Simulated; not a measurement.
**BaAu₂ on a mismatched substrate**

The calculation used DFT PBEsol, scalar-relativistic, plane waves, PAW. (420 eV cutoff, 12×12×12 k-mesh, Gaussian smearing of 0.10 eV, no spin polarisation)

The relaxed crystal:

```yaml
crystal:
  lattice:
    - [4.78378, 0.00000, 0.00000]
    - [-2.39189, 4.14288, 0.00000]
    - [0.00000, 0.00000, 4.10890]
  atoms:
    - { symbol: Ba, position: [0.00000, 0.00000, 0.00000] }
    - { symbol: Au, position: [0.33333, 0.66667, 0.50000] }
    - { symbol: Au, position: [0.66667, 0.33333, 0.50000] }
```

The a-b plane is strained alike in both directions, as on a substrate, while c and the atoms relax within the symmetry that the strain leaves. Stress is positive in compression; energies are free energies at the smearing used, per atom. In a metal the modulus and the response of c depend on the k mesh and the smearing, and in simple metals such as Al they can be off by tens of per cent.

Spin–orbit coupling is left out, which can shift energies with elements as heavy as these.

```csv
strain (%),c (Å),σ in plane (GPa),ΔE (meV/atom)
-6.0,4.4788,9.96,94.91
-4.0,4.3521,6.03,40.10
-2.0,4.2189,2.91,9.27
+0.0,4.1089,-0.07,0.00
+2.0,4.0045,-2.52,9.35
+4.0,3.8713,-4.26,32.06
+6.0,3.7836,-6.16,66.65
```

Task: Get the biaxial modulus twice, from the stresses and from the energies of the innermost pair.

Result: From stress: M = −Δσ/Δε = (2.91 − (-2.52)) / 0.040 = 136 GPa. Two in-plane directions each store σε/2, so the energy density is Mε²: M = (mean ΔE)/(V ε²) = 9.31 meV / (27.144 Å³ × 0.020²) × 0.16022 GPa Å³/meV = 137 GPa. The two agree.

Task: How well does Mε², with M from the stresses, predict the outermost points?

Result: 82.8 meV predicted against 94.9 computed at -6.0 %; 82.8 meV predicted against 66.7 computed at +6.0 %. Compression costs more than stretching, the usual sign of bonds that stiffen as they shorten.

Task: How does c respond, and up to what thickness can a film with 1 % or 2 % misfit stay coherent on a thick substrate?

Result: c answers with ε_c = −1.30 ε. In an isotropic solid that ratio is 2ν/(1 − ν), so ν = r/(2 + r) = 0.39. A film of thickness h stores Mε²h per area, 13.6 mJ/m² per nm at 1 %. The Matthews–Blakeslee balance for pure edge misfit dislocations, h = b/(8πf(1 + ν)) × (ln(h/b) + 1), with b taken as the in-plane vector a = 4.78 Å, solved by iteration, gives 4.4 nm at f = 1 % and 1.4 nm at 2 %. This is an isotropic estimate in which the moduli cancel; the real Burgers vector, glide system, anisotropy and slow kinetics can shift it by a factor of a few, mostly upward.

Wall time of the runs with 3 atoms in the input, where recorded: PBEsol single point, 16 s; PBEsol cell relaxation (6 runs), 63 to 87 s each. They ran on one thread of Arm Neoverse V2. Launch command: `dft run input.yaml --threads 1 --pin off --max-ram 2560MiB --backend cpu --events-out ev --progress --plain --runs-dir out`. Each time covers all that its run computed. The hosts were shared, and the program was a development build.
